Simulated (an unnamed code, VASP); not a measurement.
PbS in VASP and in the unnamed code

Contents of INCAR:

```
PREC = Accurate
ENCUT = 520
EDIFF = 1E-7
ISMEAR = 0
SIGMA = 0.1
LREAL = False
LASPH = True
NELM = 60
ALGO = Normal
ISIF = 2
LWAVE = False
LCHARG = False
GGA = PE
NBANDS = 28
```

Contents of KPOINTS:

```
Automatic mesh
0
Gamma
  6 6 4
```

File POSCAR:

```
PbS
1.0
    2.0047856260     -5.7310101541      0.0000000000
    2.0047856260      5.7310101541      0.0000000000
    0.0000000000      0.0000000000      4.0028470323
Pb S
2 2
Direct
    0.8616998500      0.1383001500      0.2500000000
    0.1383001500      0.8616998500      0.7500000000
    0.6490967200      0.3509032800      0.2500000000
    0.3509032800      0.6490967200      0.7500000000
```

Input for the unnamed code:

```yaml
crystal:
  lattice:
    - [2.004785626, -5.7310101541, 0.0]
    - [2.004785626, 5.7310101541, 0.0]
    - [0.0, 0.0, 4.0028470323]
  atoms:
    - { symbol: Pb, position: [0.86169985, 0.13830015, 0.25] }
    - { symbol: Pb, position: [0.13830015, 0.86169985, 0.75] }
    - { symbol: S, position: [0.64909672, 0.35090328, 0.25] }
    - { symbol: S, position: [0.35090328, 0.64909672, 0.75] }
basis:
  ecutwfc: 420
kpoints:
  mp_grid: { grid: [6, 6, 4] }
hamiltonian:
  xc: pbe
scf:
  occupations: { method: gaussian, width: 0.1 }
output:
  forces: true
  stress: true
  eigenvalues: true
```

Alike in both runs: task single point; functional PBE; k mesh 6 × 6 × 4; occupations gaussian, width 0.1 eV; no spin polarisation.

|  | VASP | unnamed code |
| --- | --- | --- |
| version | VASP 6.6.1 | unnamed code |
| potentials or method | VASP PAW PBE potentials, release 64 (Pb_d, S) | scalar-relativistic, plane waves, PAW |
| plane-wave cutoff (eV) | 520 | 420 |
| valence electrons in the cell | 40 | 40 |

```tsv
	VASP	unnamed code	unnamed code less VASP
gap on the k mesh at the Fermi level (eV)	1.23	1.23	+0.001
least direct gap on the mesh (eV)	1.74	1.73	-0.004
pressure (GPa)	16.2	16.4	+0.12
largest component of the traceless stress (GPa)	5.03	5.11	+0.084
rms of the force components (eV/Å)	1.314	1.323	+0.0089
```

Atom by atom the forces differ by 0.009 eV/Å (rms over components).

Caveats: so large a pressure means that the cell lies far from this level's equilibrium, or that cutoff or potentials fall short (VASP); spin-orbit coupling is left out, which as a rule narrows the gap of such compounds by several tenths of an eV; forces of over 1 eV/Å show positions far from the minimum, so gaps and moduli don't describe the material at rest. A k mesh can miss the band edges.
